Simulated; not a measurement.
# InSe: the effect of functional

Crystal: InSe.

```
In Se
1.0
     1.97297    1.13909    8.32593
    -1.97297    1.13909    8.32593
     0.00000   -2.27819    8.32593
In Se
2 2
Direct
  0.88860 0.88860 0.88860
  0.00000 0.00000 0.00000
  0.17190 0.17190 0.17190
  0.38350 0.38350 0.38350
```

The cell isn't the ideal one: volume scaled by 0.96.

Alike in all runs:

```yaml
Program: an electronic-structure code
Task: single point
Potentials_or_basis: all-electron LAPW, scalar-relativistic
Basis_error_allowed: 0.002 eV/atom
k_mesh: 8 × 8 × 8
Occupations: fermi-dirac, width 0.05 eV
Spin: no spin polarisation
```

```csv
functional,cutoff,gap on the mesh (eV),pressure (GPa),largest force (eV/Å)
LDA,261 eV (chosen from the basis error),0.33,0.7,0.41
PBEsol,260 eV (chosen from the basis error),0.46,2.5,0.47
r2SCAN,260 eV (chosen from the basis error),?,?,?
```

What does the run with functional r2SCAN give?

gap on the mesh 1.01 eV; pressure 3.6 GPa; largest force 0.41 eV/Å.

Caveats: spin-orbit coupling is left out, which moves the levels of the heavy elements.

A k mesh can miss the band edges.

Wall times with 4 atoms in the input: LDA single point, 55 s; r2SCAN single point, 69 s; PBEsol single point, 74 s. They ran on 2 threads of Intel Xeon Platinum 8375C (Ice Lake). The times give a sense of scale, and aren't a controlled comparison. The hosts were shared with other jobs. The program was a development build.
